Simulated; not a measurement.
# SnAu$_{5}$: how the energy converges with the cutoff

SnAu$_{5}$, R32, a = 5.092 Å, c = 14.333 Å. The structure is a COD entry; whether it is the stable form wasn't checked. The program: r2SCAN, PAW, cutoff varied, Γ-centred 12×12×12 mesh on 6 atoms, Gaussian smearing 0.10 eV; no spin polarisation. Single points at one geometry, the cutoff alone changed; ΔE is the energy at zero smearing over the run at 850 eV. The runs up to 460 eV lie under the cutoff recommended for these PAW datasets.

```tsv
cutoff (eV)	ΔE (meV/atom)
150	50174.31
200	9234.50
250	1157.36
300	107.92
350	12.38
380	7.91
460	3.50
500	2.16
520	1.76
600	1.10
700	?
```

Problem. Assume ΔE falls exponentially with the cutoff, fit y = ln ΔE against x, the cutoff in eV, to the other rows, and predict the missing value.

Solution. y = 10.823, 9.131, 7.054, 4.681, 2.516, 2.068, 1.253, 0.770, 0.565, 0.095. Means x = 371.0, y = 3.8956; Σ(Δx)² = 197490, ΣΔxΔy = -4857; the slope is their ratio. y = 13.02 − 0.02459 x, a factor of ten per 94 eV. At 700 eV this gives ΔE = 0.02 meV/atom. The run gave 0.74, a ratio of 0.03. Between neighbouring rows the decay runs from a factor of ten per 49 eV to one per 581 eV, so one exponential is only a rough guide. The fast fall gives way to a slow tail, so a fit to low cutoffs promises convergence too early.

Time and hardware: 12 of the runs behind this (r2SCAN single point; inputs of 6 atoms) needed 39 s to 4.6 min of wall time each (median 1.9 min), on one thread of Intel Xeon Platinum 8488C (Sapphire Rapids). Launch command: `dft run input.yaml --threads 1 --pin off --max-ram 2560MiB --backend cpu --events-out ev --progress --plain --runs-dir out`. The hosts were shared, so the times are rough. The program was a development build.
